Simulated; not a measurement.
**Polymorphs of CsAsF6**

Level of theory: DFT PBE, scalar-relativistic, plane waves, PAW. Settings: cutoff 420 eV, Γ-centred meshes no coarser than 0.19 Å⁻¹ for metals and 0.3 Å⁻¹ for insulators (2π included), Gaussian smearing.

All energies are static (0 K, no zero-point motion). The comparison covers the computed candidates alone. No run is spin-polarised.

```json
{"#": "1", "started from": "database cell", "space group": "R-3 (No. 148)", "atoms": "8", "V (Å³/atom)": "19.2", "ΔE (meV/atom)": "0", "gap on mesh (eV)": "5.26"}
{"#": "2", "started from": "sites of a reported ZrTiF6 cell, changed", "space group": "Fm-3m (No. 225)", "atoms": "8", "V (Å³/atom)": "27.6", "ΔE (meV/atom)": "14", "gap on mesh (eV)": "5.58"}
```

The lowest structure: Space group R-3 (No. 148), trigonal, a = 8.066 Å, c = 8.171 Å. Cs has 12 F at 3.24–3.38 Å; around As lie 6 F at 1.77 Å; F is coordinated by 1 As at 1.77 Å. Its energy against the elements is -2.448 eV/atom. Energies over the elements count from the lowest elemental structures computed at the same level (F₂ as a molecule), with no empirical corrections.

```
Cs As F
1.0
     4.03282    2.32835    2.72366
    -4.03282    2.32835    2.72366
     0.00000   -4.65670    2.72366
Cs As F
1 1 6
Cartesian
  0.0000 0.0000 4.0855
  0.0000 0.0000 0.0000
  -0.0573 -3.2199 3.7539
  -2.7598 1.6596 3.7539
  -2.8172 -1.5603 4.4171
  2.7598 -1.6596 4.4171
  0.0573 3.2199 4.4171
  2.8172 1.5603 3.7539
```

The second: Space group Fm-3m (No. 225), cubic, a = 9.600 Å. Cs is coordinated by 6 F at 3.03 Å; around As lie 6 F at 1.77 Å; F has 1 As at 1.77 Å.

Timing: 9 of the runs behind this needed 3.1 s to 2.8 min of wall time each (median 16 s), on 1 to 4 threads of various Arm Neoverse processors (where recorded). Of these: PBE relaxation (2 atoms), 25 s on one thread; PBE cell relaxation (5 runs, 2 to 8 atoms), 3.1 s to 2.8 min each on 1 to 4 threads. This isn't a like-for-like benchmark. Some hosts were shared, and the program was a development build.
